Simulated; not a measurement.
Several inputs for SiO2

Cell: an entry of the Crystallography Open Database (COD; perhaps a calculated or model structure), its atoms then relaxed with PBE in this cell.

Space group I2_12_12_1 (No. 24); a = 4.1154, b = 4.4201, c = 15.5724 Å.

```
site  Wyckoff  site symmetry       x       y       z
 Si1       4c            ..2  0.0000  0.2500  0.3108
 Si3       4c            ..2  0.5000  0.7500  0.0627
  O5       8d              1  0.7397  0.5659  0.1282
  O9       4a            2..  0.8224  0.0000  0.2500
 O11       4b            .2.  0.7500  0.0563  0.5000
```

One atom of each set is listed; the run and its k-mesh use a cell of 12 atoms with edges of 8.35, 8.35, 8.35 Å.

Reference run. All values are calculated (DFT, PBE, plane waves and PAW, scalar-relativistic, 420 eV cutoff, Γ-centred 6×6×6 k-points, Fermi–Dirac smearing 0.02 eV), not measured.

It gives V_zz (10²¹ V/m²) O11 9.27 (η 0.83), Si3 4.67 (η 0.05), among others. Each of these runs changes the input as listed (caps on SCF iterations aside):

A. magnetization: not typed → {spin_polarized: true}; total_charge: not typed → 1; scf.algorithm: not typed → density_mixing
B. hamiltonian.xc: pbe → revpbe

Question: How does each run end, and how far do the gradients move?

Answer: 

| run | O11 V_zz (η) | Si3 V_zz (η) | largest change of a gradient tensor, all atoms | note |
| --- | --- | --- | --- | --- |
| A | 6.98 (0.37) | 4.63 (0.06) | 3.71 | converged; cell charge +1 on a uniform background; no gap left; absolute moment 0.0 → 1.1 μB |
| B | 9.31 (0.83) | 4.68 (0.05) | 0.07 | converged |

Run A moves them most, on O11 (V_zz from 9.27 to 6.98).

Run A changes magnetization, total_charge together, so the table can't tell their shares apart.

On the reference run: At this cell the principal stresses reach 5 GPa in size with PBE, which can matter for small gradients.

Time and hardware: 3 timed runs behind this (inputs of 12 atoms) took 17 to 44 s of wall time each, on 4 threads of Arm Neoverse N1. Launch command: `dft run input.yaml --threads 4 --pin off --max-ram 8192MiB --backend cpu --events-out ev --progress --plain --runs-dir out`. The hosts were shared, so the times are rough. The program was a development build.
